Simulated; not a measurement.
CaPb₃: frozen-core PAW against all-electron methods

```xyz
4
Lattice="4.8910 0.0000 0.0000 0.0000 4.8910 0.0000 0.0000 0.0000 4.8910" Properties=species:S:1:pos:R:3 pbc="T T T"
Ca    0.0000    0.0000    0.0000
Pb    0.0000    2.4455    2.4455
Pb    2.4455    0.0000    2.4455
Pb    2.4455    2.4455    0.0000
```

Atom numbers follow the list: Ca1, Pb2, Pb3, Pb4.

The cell is COD entry 5910096, as deposited and not checked against the literature; nothing was relaxed. It is an old determination, and later ones may differ.

Spin–orbit coupling is left out, though it moves levels of the heavy atoms by tenths of an eV or more.

Methods: DFT, LDA, PAW with the program's default frozen-core files, scalar-relativistic; DFT, LDA, all-electron PAW with datasets made for the crystal, scalar-relativistic; DFT, LDA, all-electron LAPW, scalar-relativistic.

For PAW: a Γ-centred 7×7×7 k mesh, Fermi–Dirac smearing of 0.03 eV, cutoff 420 eV, no spin polarisation; the PAW files were made with PBE, and the program remakes their frozen cores for this functional. The crystal-made all-electron datasets (AE datasets) take a cutoff of 260 eV at this cell. LAPW targets a basis error of 1 meV/atom. The runs share mesh, smearing and spin set-up. Plane-wave (PAW) pressures include the program's estimate of the Pulay term.

Stress and pressure are positive in compression.

Spin–orbit coupling is left out, which moves gradients at and beside heavy atoms by some per cent and at worst by a factor of two.

In a metal, gradients converge slowly with the k mesh: the values move by tens of per cent from one mesh to another, at times in sign, so only the comparison on one mesh counts.

Levels count from the Fermi level.

```
                             quantity     PAW  AE datasets    LAPW
                       pressure (GPa)   -2.37        -2.37   -2.37
       highest filled level at Γ (eV)  -2.616       -2.616  -2.616
         lowest empty level at Γ (eV)   1.811        1.813   1.813
       highest filled level at R (eV)  -3.214       -3.214  -3.214
         lowest empty level at R (eV)   1.267        1.267   1.267
       highest filled level at M (eV)  -0.460       -0.461  -0.461
         lowest empty level at M (eV)   0.286        0.288   0.288
field gradient Vzz at Pb2 (10²¹ V/m²)   24.55        24.42       –
```

PAW's pressure differs from the LAPW value by about 0.01 GPa or less.

Timing: 3 timed runs behind this (inputs of 4 atoms) took 21 to 70 s of wall time each, on one thread of Intel Xeon Platinum 8488C (Sapphire Rapids). Launch command: `dft run input.yaml --threads 1 --pin off --max-ram 4096MiB --backend cpu --events-out ev --progress --plain --runs-dir out`. The hosts were shared, and the program was a development build.
